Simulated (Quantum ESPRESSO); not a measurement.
# HfS2 (P-3m1) in Quantum ESPRESSO: energy-loss spectrum with LDA

Aim: the energy-loss spectrum of HfS2 with LDA.

Program: Quantum ESPRESSO 7.5. These are calculated values, not measurements. Logs are shortened: lines on timing, memory, paths and dates and some standing lists are left out, and cuts for length are marked.

### Step 1. Starting point

It takes space group P-3m1 (No. 164, trigonal). The conventional cell has a = 3.640 Å, b = 3.640 Å, c = 6.056 Å, α = 90.00°, β = 90.00°, γ = 120.00°. Around Hf (site symmetry -3m) lie 6 S at 2.54 Å. S (site symmetry 3m) has 3 Hf at 2.54 Å as nearest neighbours.

The cell is a database's computed one.

### Step 2. Energy-loss spectrum, LDA

The input, pw.in:

```
&CONTROL
  calculation = 'scf'
  prefix = 'pwscf'
  outdir = './tmp'
  pseudo_dir = './pseudo'
  tprnfor = .true.
  tstress = .true.
  disk_io = 'low'
/
&SYSTEM
  ibrav = 0
  celldm(1) = 8
  nat = 3
  ntyp = 2
  ecutwfc = 58
  nbnd = 19
  occupations = 'smearing'
  smearing = 'fd'
  degauss = 0.00367493
/
&ELECTRONS
  conv_thr = 6d-10
  electron_maxstep = 120
  mixing_beta = 0.5
/
ATOMIC_SPECIES
Hf   178.4900 Hf.upf
S     32.0600 S.upf
CELL_PARAMETERS alat
  0.8597460607263   0.0000000000000   0.0000000000000
 -0.4298730303632   0.7445619293869   0.0000000000000
  0.0000000000000   0.0000000000000   1.4304193248578
ATOMIC_POSITIONS crystal
Hf     0.0000000000    0.0000000000    0.0000000000
S      0.3333333333    0.6666666667    0.2360479500
S      0.6666666667    0.3333333333    0.7639520500
K_POINTS automatic
6 6 4 0 0 1
```

The input, gamma.in:

```
&CONTROL
  calculation = 'bands'
  prefix = 'pwscf'
  outdir = './tmp'
  pseudo_dir = './pseudo'
  disk_io = 'low'
  verbosity = 'high'
/
&SYSTEM
  ibrav = 0
  celldm(1) = 8
  nat = 3
  ntyp = 2
  ecutwfc = 58
  nbnd = 19
  occupations = 'smearing'
  smearing = 'fd'
  degauss = 0.00367493
/
&ELECTRONS
  conv_thr = 1d-08
  electron_maxstep = 120
  mixing_beta = 0.5
  diago_full_acc = .true.
  startingwfc = 'random'
/
ATOMIC_SPECIES
Hf   178.4900 Hf.upf
S     32.0600 S.upf
CELL_PARAMETERS alat
  0.8597460607263   0.0000000000000   0.0000000000000
 -0.4298730303632   0.7445619293869   0.0000000000000
  0.0000000000000   0.0000000000000   1.4304193248578
ATOMIC_POSITIONS crystal
Hf     0.0000000000    0.0000000000    0.0000000000
S      0.3333333333    0.6666666667    0.2360479500
S      0.6666666667    0.3333333333    0.7639520500
K_POINTS crystal
1
0.0 0.0 0.0 1
```

The input, scf2.in:

```
&CONTROL
  calculation = 'scf'
  prefix = 'pwscf'
  outdir = './tmp'
  pseudo_dir = './pseudo'
  tprnfor = .true.
  tstress = .true.
  disk_io = 'low'
/
&SYSTEM
  ibrav = 0
  celldm(1) = 8
  nat = 3
  ntyp = 2
  ecutwfc = 58
  nbnd = 19
  occupations = 'fixed'
/
&ELECTRONS
  conv_thr = 1d-11
  electron_maxstep = 120
  mixing_beta = 0.5
  startingpot = 'file'
/
ATOMIC_SPECIES
Hf   178.4900 Hf.upf
S     32.0600 S.upf
CELL_PARAMETERS alat
  0.8597460607263   0.0000000000000   0.0000000000000
 -0.4298730303632   0.7445619293869   0.0000000000000
  0.0000000000000   0.0000000000000   1.4304193248578
ATOMIC_POSITIONS crystal
Hf     0.0000000000    0.0000000000    0.0000000000
S      0.3333333333    0.6666666667    0.2360479500
S      0.6666666667    0.3333333333    0.7639520500
K_POINTS automatic
6 6 4 0 0 1
```

The input, eels.in:

```
&LR_INPUT
  prefix = 'pwscf'
  outdir = './tmp'
  restart_step = 5000
  restart = .false.
/
&LR_CONTROL
  calculator = 'lanczos'
  approximation = 'RPA_with_CLFE'
  q1 = 0.1347538702
  q2 = 0
  q3 = 0
  itermax = 400
/
```

The input, spectrum.in:

```
&LR_INPUT
  prefix = 'pwscf'
  outdir = './tmp'
  eels = .true.
  itermax0 = 400
  itermax = 20000
  extrapolation = 'osc'
  epsil = 0.03
  units = 1
  start = 0
  end = 40
  increment = 0.2
/
```

The input, spectrum_short.in:

```
&LR_INPUT
  prefix = 'pwscf'
  outdir = './tmp'
  eels = .true.
  itermax0 = 266
  itermax = 20000
  extrapolation = 'osc'
  epsil = 0.03
  units = 1
  start = 0
  end = 40
  increment = 0.2
/
```

Potentials or basis: PseudoDojo 0.4.1 SR LDA standard.

The run is started by

```sh
$ OMP_NUM_THREADS=1 pw.x -in pw.in > pw.out
$ OMP_NUM_THREADS=1 pw.x -in gamma.in > gamma.out
$ OMP_NUM_THREADS=1 pw.x -in scf2.in > scf2.out
$ OMP_NUM_THREADS=1 turbo_eels.x -in eels.in > eels.out
$ OMP_NUM_THREADS=1 turbo_spectrum.x -in spectrum.in > spectrum.out
$ OMP_NUM_THREADS=1 turbo_spectrum.x -in spectrum_short.in > spectrum_short.out
```

pw.out:

```text
This program is part of the open-source Quantum ESPRESSO suite
     for quantum simulation of materials; please cite
[... 9 lines left out ...]
     --------------------
     sticks:   dense  smooth     PW     G-vecs:    dense   smooth      PW
     Sum         757     757    223                27991    27991    4453

     Using Slab Decomposition

     bravais-lattice index     =            0
     lattice parameter (alat)  =       8.0000  a.u.
     unit-cell volume          =     468.8181 (a.u.)^3
     number of atoms/cell      =            3
     number of atomic types    =            2
     number of electrons       =        24.00
     number of Kohn-Sham states=           19
     kinetic-energy cutoff     =      58.0000  Ry
     charge density cutoff     =     232.0000  Ry
     scf convergence threshold =      6.0E-10
     mixing beta               =       0.5000
     number of iterations used =            8  plain     mixing
     Exchange-correlation= SLA  PW   NOGX NOGC
                           (   1   4   0   0   0   0   0)

     celldm(1)=   8.000000  celldm(2)=   0.000000  celldm(3)=   0.000000
     celldm(4)=   0.000000  celldm(5)=   0.000000  celldm(6)=   0.000000

     crystal axes: (cart. coord. in units of alat)
               a(1) = (   0.859746   0.000000   0.000000 )
               a(2) = (  -0.429873   0.744562   0.000000 )
               a(3) = (   0.000000   0.000000   1.430419 )

     reciprocal axes: (cart. coord. in units 2 pi/alat)
               b(1) = (  1.163134  0.671536 -0.000000 )
               b(2) = (  0.000000  1.343072  0.000000 )
               b(3) = (  0.000000 -0.000000  0.699096 )

     PseudoPot. # 1 for Hf read from file:
     Hf.upf
     Pseudo is Norm-conserving + core correction, Zval = 12.0
     Generated using ONCVPSP code by D. R. Hamann
     Using radial grid of 1618 points,  8 beta functions with:
                l(1) =   0
                l(2) =   0
                l(3) =   1
                l(4) =   1
                l(5) =   2
                l(6) =   2
                l(7) =   3
                l(8) =   3

     PseudoPot. # 2 for S  read from file:
     S.upf
     Pseudo is Norm-conserving + core correction, Zval =  6.0
     Generated using ONCVPSP code by D. R. Hamann
     Using radial grid of 1132 points,  6 beta functions with:
                l(1) =   0
                l(2) =   0
                l(3) =   1
                l(4) =   1
                l(5) =   2
                l(6) =   2

     atomic species   valence    mass     pseudopotential
     Hf               12.00   178.49000     Hf( 1.00)
     S                 6.00    32.06000     S ( 1.00)

     12 Sym. Ops., with inversion, found

   Cartesian axes

     site n.     atom                  positions (alat units)
         1        Hf     tau(   1) = (   0.0000000   0.0000000   0.0000000  )
         2        S      tau(   2) = (  -0.0000000   0.4963746   0.3376475  )
         3        S      tau(   3) = (   0.4298730   0.2481873   1.0927718  )

     number of k points=    20  Fermi-Dirac smearing, width (Ry)=  0.0037
                       cart. coord. in units 2pi/alat
        k(    1) = (   0.0000000   0.0000000   0.0873870), wk =   0.0277778
        k(    2) = (   0.0000000   0.0000000   0.2621609), wk =   0.0277778
        k(    3) = (   0.0000000   0.2238453   0.0873870), wk =   0.0833333
        k(    4) = (   0.0000000   0.2238453   0.2621609), wk =   0.0833333
        k(    5) = (   0.0000000   0.4476905   0.0873870), wk =   0.0833333
        k(    6) = (   0.0000000   0.4476905   0.2621609), wk =   0.0833333
[... 12 lines left out ...]
        k(   19) = (  -0.1938557   0.5596132  -0.0873870), wk =   0.1666667
        k(   20) = (  -0.1938557   0.5596132  -0.2621609), wk =   0.1666667

     Dense  grid:    27991 G-vectors     FFT dimensions: (  36,  36,  60)

     Initial potential from superposition of free atoms

     starting charge      23.9985, renormalised to      24.0000
     Starting wfcs are   18 randomized atomic wfcs +    1 random wfcs

     Self-consistent Calculation

     iteration #  1     ecut=    58.00 Ry     beta= 0.50
     Davidson diagonalization with overlap
     ethr =  1.00E-02,  avg # of iterations =  5.1

     Threshold (ethr) on eigenvalues was too large:
     Diagonalizing with lowered threshold

     Davidson diagonalization with overlap
     ethr =  8.46E-04,  avg # of iterations =  1.1

     total energy              =    -157.42519059 Ry
     estimated scf accuracy    <       0.20150205 Ry

     iteration #  2     ecut=    58.00 Ry     beta= 0.50
     Davidson diagonalization with overlap
     ethr =  8.40E-04,  avg # of iterations =  2.0

     total energy              =    -157.45746410 Ry
     estimated scf accuracy    <       0.06880687 Ry

     iteration #  3     ecut=    58.00 Ry     beta= 0.50
     Davidson diagonalization with overlap
     ethr =  2.87E-04,  avg # of iterations =  2.4

     total energy              =    -157.47451889 Ry
     estimated scf accuracy    <       0.01357730 Ry

     iteration #  4     ecut=    58.00 Ry     beta= 0.50
     Davidson diagonalization with overlap
     ethr =  5.66E-05,  avg # of iterations =  2.5

     total energy              =    -157.47623723 Ry
     estimated scf accuracy    <       0.00070670 Ry

     iteration #  5     ecut=    58.00 Ry     beta= 0.50
     Davidson diagonalization with overlap
     ethr =  2.94E-06,  avg # of iterations =  6.9

     total energy              =    -157.47630181 Ry
     estimated scf accuracy    <       0.00008854 Ry

     iteration #  6     ecut=    58.00 Ry     beta= 0.50
     Davidson diagonalization with overlap
     ethr =  3.69E-07,  avg # of iterations =  2.4

     total energy              =    -157.47632411 Ry
     estimated scf accuracy    <       0.00000125 Ry

     iteration #  7     ecut=    58.00 Ry     beta= 0.50
     Davidson diagonalization with overlap
     ethr =  5.20E-09,  avg # of iterations =  4.0

     total energy              =    -157.47632461 Ry
     estimated scf accuracy    <       0.00000041 Ry

     iteration #  8     ecut=    58.00 Ry     beta= 0.50
     Davidson diagonalization with overlap
     ethr =  1.70E-09,  avg # of iterations =  2.0

     total energy              =    -157.47632473 Ry
     estimated scf accuracy    <       0.00000005 Ry

     iteration #  9     ecut=    58.00 Ry     beta= 0.50
     Davidson diagonalization with overlap
     ethr =  2.16E-10,  avg # of iterations =  1.9

     total energy              =    -157.47632474 Ry
     estimated scf accuracy    <          5.3E-09 Ry

     iteration # 10     ecut=    58.00 Ry     beta= 0.50
     Davidson diagonalization with overlap
     ethr =  2.20E-11,  avg # of iterations =  2.0

     End of self-consistent calculation

          k = 0.0000 0.0000 0.0874 (  3489 PWs)   bands (ev):

   -55.5067 -24.1634 -24.0577 -24.0577  -6.4705  -4.8453   1.9706   3.7076
     3.7076   6.1796   6.4403   6.4403   8.3576   8.3576   9.0949  11.8841
    12.0339  12.0339  12.2758

          k = 0.0000 0.0000 0.2622 (  3544 PWs)   bands (ev):

   -55.5067 -24.1635 -24.0577 -24.0577  -6.3547  -5.0476   2.6082   3.7260
     3.7260   5.0701   6.3757   6.3757   8.3359   8.3359   9.2637  12.2631
    12.2631  12.4905  13.2112

          k = 0.0000 0.2238 0.0874 (  3509 PWs)   bands (ev):

   -55.5051 -24.1541 -24.1065 -24.0687  -6.1603  -4.8827   2.2900   3.4073
     3.8507   4.7976   5.8643   6.3779   8.2561   9.1296   9.6243  11.3818
    11.8657  13.0924  13.8653

          k = 0.0000 0.2238 0.2622 (  3517 PWs)   bands (ev):

   -55.5051 -24.1542 -24.1065 -24.0687  -6.0487  -5.0515   2.7305   3.2810
     3.8602   4.8443   5.7545   5.8296   8.2319   9.1340   9.9736  11.2849
    11.9625  13.6219  14.0379

          k = 0.0000 0.4477 0.0874 (  3501 PWs)   bands (ev):

   -55.5019 -24.2028 -24.1349 -24.0905  -5.5082  -4.8971   2.2930   3.2109
     3.6859   4.0126   5.3560   5.7553   7.8000   9.9890  10.3511  12.0132
    12.3215  13.4239  13.8175

          k = 0.0000 0.4477 0.2622 (  3483 PWs)   bands (ev):

   -55.5019 -24.2028 -24.1350 -24.0905  -5.4565  -4.9542   2.2019   2.9687
     3.9704   4.1592   5.4195   5.8355   7.7023  10.0317  10.3866  11.8187
    12.1449  13.0208  13.3657

          k = 0.0000-0.6715 0.0874 (  3500 PWs)   bands (ev):

   -55.5004 -24.2499 -24.1255 -24.1014  -5.2428  -4.7812   1.6193   3.5015
     4.0011   4.0914   4.8489   5.2745   7.6661  10.3854  10.3890  12.4333
    12.8039  13.1801  14.0995

          k = 0.0000-0.6715 0.2622 (  3492 PWs)   bands (ev):

   -55.5004 -24.2499 -24.1256 -24.1014  -5.2840  -4.7245   1.5548   3.1821
     3.9241   4.1637   5.4027   5.4614   7.5607  10.3780  10.4175  12.1118
    12.4877  12.9356  13.8045

          k = 0.1939 0.3358 0.0874 (  3488 PWs)   bands (ev):

   -55.5027 -24.1694 -24.1402 -24.0943  -5.6433  -4.9450   2.8001   3.1651
     3.5339   4.1606   4.8551   5.9652   8.6326   9.1571  10.3710  11.3787
    12.3908  14.4790  14.7777

          k = 0.1939 0.3358 0.2622 (  3498 PWs)   bands (ev):

   -55.5027 -24.1694 -24.1403 -24.0943  -5.5443  -5.0631   2.7297   2.9877
     3.8551   4.3739   4.8154   5.8067   8.7530   8.9420  10.4781  11.5151
    11.8128  14.2925  15.0433

          k = 0.1939 0.5596 0.0874 (  3488 PWs)   bands (ev):

   -55.5004 -24.2250 -24.1284 -24.1242  -5.1651  -4.8687   2.0892   3.1082
     3.9062   4.1212   4.4436   5.2345   8.4993   9.9470  10.3510  11.7667
    12.8249  14.1037  14.4919

          k = 0.1939 0.5596 0.2622 (  3496 PWs)   bands (ev):

   -55.5004 -24.2250 -24.1284 -24.1242  -5.1777  -4.8510   2.0385   2.9126
     3.8724   4.3700   4.5221   5.3988   8.3745   9.8416  10.3845  11.8437
    12.8471  13.5630  14.0445

          k = 0.3877 0.6715 0.0874 (  3492 PWs)   bands (ev):

   -55.4996 -24.1907 -24.1907 -24.1212  -4.9178  -4.9178   2.5250   2.9665
     2.9665   4.4765   4.4765   4.7926   8.9672  10.0517  10.0517  12.1438
    12.1438  13.7301  16.1320

          k = 0.3877 0.6715 0.2622 (  3480 PWs)   bands (ev):

   -55.4996 -24.1907 -24.1907 -24.1212  -4.9186  -4.9186   2.6854   2.8618
     2.8618   4.4923   4.6738   4.6738   9.0879   9.8347   9.8347  12.5186
    12.5186  14.3043  15.2429

          k = 0.0000 0.2238-0.0874 (  3509 PWs)   bands (ev):

   -55.5051 -24.1541 -24.1065 -24.0687  -6.1551  -4.8924   2.3429   3.3508
     3.8831   4.8886   5.7803   6.2656   8.2702   9.1378   9.5148  11.4348
    12.1077  13.0534  13.9224

          k = 0.0000 0.2238-0.2622 (  3517 PWs)   bands (ev):

   -55.5051 -24.1542 -24.1065 -24.0687  -6.0418  -5.0627   2.8323   3.1981
     3.8934   4.8944   5.6856   5.7460   8.2242   9.1416   9.8408  11.2840
    12.2148  13.8794  14.0315

          k = 0.0000 0.4477-0.0874 (  3501 PWs)   bands (ev):

   -55.5019 -24.2028 -24.1349 -24.0905  -5.4543  -4.9686   2.4612   3.2433
     3.7071   4.0627   5.2647   5.3375   7.8542  10.0079  10.1867  12.5337
    12.5833  13.3132  14.5101

          k = 0.0000 0.4477-0.2622 (  3483 PWs)   bands (ev):

   -55.5019 -24.2028 -24.1350 -24.0905  -5.3841  -5.0441   2.3494   2.9934
     4.0157   4.2461   5.3324   5.3603   7.7689  10.0490  10.1968  12.3419
    12.3468  12.9961  13.9713

          k =-0.1939 0.5596-0.0874 (  3488 PWs)   bands (ev):

   -55.5004 -24.2250 -24.1284 -24.1242  -5.1138  -4.9270   2.1270   3.1937
     3.8823   4.1327   4.4330   5.0468   8.6096   9.8194  10.3499  11.8614
    13.1089  13.6934  14.6988

          k =-0.1939 0.5596-0.2622 (  3496 PWs)   bands (ev):

   -55.5004 -24.2250 -24.1284 -24.1242  -5.1336  -4.9020   2.0742   2.9716
     3.9072   4.2756   4.5838   5.2090   8.4799   9.7364  10.3778  11.8876
    13.1832  13.5777  14.0235

     the Fermi energy is     6.9997 ev

!    total energy              =    -157.47632474 Ry
     estimated scf accuracy    <          5.0E-11 Ry
     smearing contrib. (-TS)   =      -0.00000013 Ry
     internal energy E=F+TS    =    -157.47632461 Ry

     The total energy is F=E-TS. E is the sum of the following terms:
     one-electron contribution =     -60.51672413 Ry
     hartree contribution      =      37.07716656 Ry
     xc contribution           =     -40.92002655 Ry
     ewald contribution        =     -93.11674049 Ry

     convergence has been achieved in  10 iterations

     Forces acting on atoms (cartesian axes, Ry/au):

     atom    1 type  1   force =     0.00000000    0.00000000    0.00000000
     atom    2 type  2   force =    -0.00000000   -0.00000000   -0.01208433
     atom    3 type  2   force =     0.00000000    0.00000000    0.01208433

     Total force =     0.017090     Total SCF correction =     0.000019

     Computing stress (Cartesian axis) and pressure

          total   stress  (Ry/bohr**3)                   (kbar)     P=      -45.37
  -0.00034600  -0.00000000   0.00000000          -50.90       -0.00        0.00
  -0.00000000  -0.00034600   0.00000000           -0.00      -50.90        0.00
  -0.00000000  -0.00000000  -0.00023331           -0.00       -0.00      -34.32

=------------------------------------------------------------------------------=
   JOB DONE.
=------------------------------------------------------------------------------=
```

It took 13 min on 1 thread of Intel Xeon Platinum 8488C (Sapphire Rapids), shared host; peak memory 0.84 GiB.

Results:

| Property | Result |
| --- | --- |
| Free energy | -2142.5745 eV |
| Pressure | -4.5 GPa |
| Largest force | 0.311 eV/Å |
| Peak of the energy-loss function | 20.6 eV |

Forces in eV/Å, atoms in the order of the input:
```
Hf   0.000  0.000  0.000
S    0.000  0.000 -0.311
S    0.000  0.000  0.311
```

Levels at points of the mesh, in eV from the valence-band top:
```
           k point  band 8  band 9  band 10  band 11  band 12  band 13  band 14  band 15  band 16  band 17
(0.00, 0.00, 0.12)   -2.73   -2.73    -0.26     0.00     0.00     1.92     1.92     2.65     5.44     5.59
```

Energy-loss function at q = [0.2, 0.0, 0.0] (Å⁻¹, cartesian):
| energy (eV) | loss |
| --- | --- |
| 0.0 | 0.000 |
| 1.8 | 0.010 |
| 3.4 | 0.065 |
| 5.2 | 0.109 |
| 7.0 | 0.157 |
| 8.6 | 0.248 |
| 10.4 | 0.440 |
| 12.2 | 0.604 |
| 13.8 | 0.679 |
| 15.6 | 0.890 |
| 17.4 | 1.290 |
| 19.0 | 1.743 |
| 20.8 | 2.034 |
| 22.4 | 1.491 |
| 24.2 | 0.831 |
| 26.0 | 0.497 |
| 27.6 | 0.328 |
| 29.4 | 0.222 |
| 31.2 | 0.178 |
| 32.8 | 0.172 |
| 34.6 | 0.195 |
| 36.4 | 0.239 |
| 38.0 | 0.264 |
| 39.8 | 0.251 |

Caveat: the Lanczos chain is short for so many electrons, so humps in the spectrum may be artefacts.
